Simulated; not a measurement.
Input and command of a calculation (plane waves; scalar-relativistic PAW potentials unless the input names others):

```yaml
crystal:
  lattice:
    - [2.8716690237, 0.0, 0.0]
    - [0.0, 2.8716690237, 0.0]
    - [0.0, 0.0, 2.8716690237]
  atoms:
    - { symbol: Mn, position: [0.0, 0.0, 0.0] }
    - { symbol: V, position: [0.5, 0.5, 0.5] }
basis:
  ecutwfc: 420
  precision: f64
kpoints:
  mp_grid: { grid: [20, 20, 20] }
hamiltonian:
  xc: pbe
  dispersion: d4
scf:
  occupations: { method: tetrahedron }
  eigensolver: { kind: davidson }
output:
  forces: true
  eigenvalues: true
  stress: true
```

```bash
dft run input.yaml --threads 1 --pin off --max-ram 2560MiB --backend cpu --events-out ev --progress --plain --runs-dir out
```

Abridged log:
```
Warning: output.forces, output.stress, relax.cell or npt_langevin: where a Kohn–Sham band that disperses or a degenerate level is filled in part under the method tetrahedron, the forces or the stress that this run publishes need not agree with its energy (scf.occupations.method in the input reference, under Limitations); prefer a smearing scheme for the forces or the stress
Pseudopotentials: kind: paw
Pseudopotential: Mn, paw, valence charge 15, recommended cutoff 420 eV (normal)
Pseudopotential: V, paw, valence charge 13, recommended cutoff 420 eV (normal)
Functional definition: PBE
davidson cushion auto → on (no smearing: the cushion is to keep the highest requested band from converging to the state above it; pin scf.eigensolver.cushion to override)
Crystal: 2 atoms, lattice volume = 23.681 Å³
Basis set: ecut = 420 eV, 461 PW (Γ), exchange–correlation on 40×40×40 points (8 copies of the dense FFT grid, shifted against one another)
Bands: 18, of which v1, the nominal top of the filled ones, is band 14 counted from 1 (13 counted from 0)
Symmetry: 48 space group operations
Space group: Pm-3m (ITA 221), of the structure as read, at distance tolerance 2.9e-5 Å
k-points: 286 of 8000
Initial density: superposition of atomic densities (neutral atoms: chi_scale 0, normalization atom), corrected by the library's trained network
Initial wavefunctions: pseudopotential atomic-orbital guess
Functional: x = pbe(κ = 0.804, μ = 0.21951497), c = pbe(β = 0.06672455)
SCF iter   1: F=—  HF=-6812.563174 eV  |F-HF|=—  |Δ(HF+E_count)|=         —  Δρ=9.66e-3  dr2=2.52e-2  ethr=1.77e-3  ⟨swp⟩=4.9  Hψ=22419  notcnv=0
SCF iter   2: F=—  HF=-6812.575094 eV  |F-HF|=—  |Δ(HF+E_count)|=   1.19e-2  Δρ=3.15e-2  dr2=2.58e-1  ethr=9.01e-5  ⟨swp⟩=3.1  Hψ=13622  notcnv=0
SCF iter   3: F=—  HF=-6812.563252 eV  |F-HF|=—  |Δ(HF+E_count)|=   1.18e-2  Δρ=2.76e-3  dr2=1.32e-3  ethr=3.97e-6  ⟨swp⟩=3.0  Hψ=24937  notcnv=0
SCF iter   4: F=—  HF=-6812.563158 eV  |F-HF|=—  |Δ(HF+E_count)|=   9.34e-5  Δρ=1.00e-3  dr2=8.42e-5  ethr=3.48e-6  ⟨swp⟩=3.0  Hψ=12178  notcnv=0
SCF iter   5: F=—  HF=-6812.563273 eV  |F-HF|=—  |Δ(HF+E_count)|=   1.15e-4  Δρ=2.64e-4  dr2=1.35e-5  ethr=2.22e-7  ⟨swp⟩=3.0  Hψ=13481  notcnv=0
SCF iter   6: F=—  HF=-6812.563275 eV  |F-HF|=—  |Δ(HF+E_count)|=   2.10e-6  Δρ=1.21e-4  dr2=4.00e-6  ethr=3.57e-8  ⟨swp⟩=2.2  Hψ=11510  notcnv=0
SCF iter   7: F=-6812.563275 eV  HF=-6812.563275 eV  |F-HF|=1.87e-8  |Δ(HF+E_count)|=   2.79e-7  Δρ=1.03e-5  dr2=2.84e-8  ethr=1.06e-8  ⟨swp⟩=2.0  Hψ=11451  notcnv=0
SCF 1 converged in 7 iterations: F = -6812.563275 eV  dr2 = 2.84e-8
  Residual-converged pass: ⟨swp⟩=3.3  Hψ=14386  notcnv=0  max |occ|·‖R‖ = 6.6e-6 eV (tolerance 6.7e-6 eV) dr2=3.04e-8  dr2_onsite=7.14e-9  max |Δocc| = 4.5e-9
SCF converged after 7 iterations
Stability not checked: this state was not tested for a lower state beside it, because cold or Methfessel-Paxton smearing, or corrected tetrahedra, fill the levels in a way that the test cannot read (fill_not_monotonic; see scf.lower_state_search)
Free energy (F): -6812.563275 eV
Harris-Foulkes:  -6812.563275 eV  (|F-HF|=1.87e-8)
Internal energy: -6812.563274 eV  (E = F + TS)
E sigma→0 (E₀):  -6812.563275 eV
Entropy (-TS):   -0.000001 eV ( 0.000 meV/atom)
Fermi energy:    18.943876 eV
  E_disp       = -0.733448  (pairwise vdW)
--- Forces (eV/Å), atoms counted from 1 ---
  atom   1  Mn     0.00000000     0.00000000     0.00000000
  atom   2  V      0.00000000     0.00000000     0.00000000
--- Stress (GPa, compression-positive) ---
       -4.734378       0.000000       0.000000
        0.000000      -4.734378       0.000000
        0.000000       0.000000      -4.734378
  P = ⅓ Tr σ = -4.7344 GPa (-47.344 kbar)
```

Apart from outputs, empty bands and the relaxation, which only the reference makes, the input differs from a reference run on usual settings in scf.eigensolver.kind: not typed → "davidson"; basis.precision: not typed → "f64"; hamiltonian.dispersion: not typed → "d4"; scf.occupations.width: 0.1 → not typed; scf.occupations.method: "gaussian" → "tetrahedron". The reference, at the same geometry, ended its own course with pressure -0.04 GPa, largest force 0.000 eV/Å, no gap on the mesh. This run converged in 7 SCF iterations with an energy at zero smearing 366 meV/atom below the reference's (the Hamiltonian itself differs), pressure -4.73 GPa, largest force 0.000 eV/Å, no gap on the mesh.

The run took 4.5 s on 1 thread of Intel(R) Xeon(R) 6975P-C (Granite Rapids), with other jobs on the host, peak memory 0.4 GiB.